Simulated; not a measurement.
**Two states of LaVO$_{3}$**

```
CELL_PARAMETERS angstrom
3.86328 0.00000 3.86328
0.00000 3.86328 0.00000
3.86328 0.00000 -3.86328
ATOMIC_POSITIONS crystal
O 0.25000 0.50000 0.25000
O 0.75000 0.50000 0.75000
O 0.25000 0.50000 0.75000
O 0.75000 0.50000 0.25000
O 0.00000 0.00000 0.50000
O 0.50000 0.00000 0.00000
La 0.00000 0.00000 0.00000
La 0.50000 0.00000 0.50000
V 0.00000 0.50000 0.50000
V 0.50000 0.50000 0.00000
```

Single point with PBE. Cutoff 420 eV, PAW datasets, 4×6×4 Γ-centred k mesh, fermi-dirac filling (width 0.1 eV).

State A: V9 down, V10 up (collinear spin). State B: V9 up, V10 up (collinear spin).

Q: Compare the two self-consistent states.

A: State A is lower by 27.8 meV an atom at zero smearing; in free energy at this smearing B lies +25.1 meV an atom from A.

```csv
state,free energy (meV/atom),largest moment in a small sphere (μB),net moment (μB/cell),gap on mesh (eV),pressure (GPa),largest force (eV/Å)
A,0.0,1.07,0.00,metal,6.2,0.00
B,25.1,0.70,2.07,metal,5.1,0.00
```

Origin: a database entry at a rescaled volume. Caveats: semilocal functionals often miss the gap of such magnets.

Time and hardware: of two timed runs behind this (inputs of 10 atoms), the shorter took 73 s of wall time and the longer 1.8 min, on 2 threads (processor not recorded). The program was a development build.
